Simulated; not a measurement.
## Two inputs for AlPO₄

Cell: a structure deposited in the COD.

Space group P3_121 (No. 152); a = 4.9270, c = 10.9180 Å, γ = 120.00°.

| site | Wyckoff | site symmetry | x | y | z |
| --- | --- | --- | --- | --- | --- |
| Al | 3a | .2. | 0.4651 | 0.0000 | 0.3333 |
| P | 3b | .2. | 0.4655 | 0.0000 | 0.8333 |
| O7 | 6c | 1 | 0.4146 | 0.2593 | 0.8824 |
| O13 | 6c | 1 | 0.4189 | 0.2933 | 0.3970 |

One atom of each set is listed.

Reference run. The numbers come from a DFT calculation (PBE, plane waves and PAW, scalar-relativistic, 420 eV cutoff, Γ-centred 5×5×2 k-points, Fermi–Dirac smearing 0.02 eV).

Question: The input is changed as follows: `crystal.symmetry`: not typed → {detect: false}. What happens to V_zz (10²¹ V/m²) and η?

Answer: 

```tsv
site	V_zz reference	η reference	V_zz changed	η changed
Al	1.19	0.83	1.19	0.83
P	-0.72	0.62	-0.72	0.62
O7	10.04	0.15	10.04	0.15
O13	10.27	0.14	10.27	0.14
```

All printed values agree. Without symmetry the run does more work for the same result. SCF iterations: 7 and 7.

On the reference run: The calculated pressure of 8 GPa (PBE) comes largely from the unrelaxed atoms: it is 2.6 GPa once they are relaxed in the same cell. The largest force is 0.9 eV/Å, so the atoms aren't at the calculated equilibrium and relaxing them would move these values.

Cost: 3 timed runs behind this (inputs of 18 atoms) took 26 to 56 s of wall time each, on one thread of Intel Xeon Platinum 8488C (Sapphire Rapids). Launch command: `dft run input.yaml --threads 1 --pin off --max-ram 2560MiB --backend cpu --events-out ev --progress --plain --runs-dir out`. The hosts were shared with other jobs. The program was a development build.
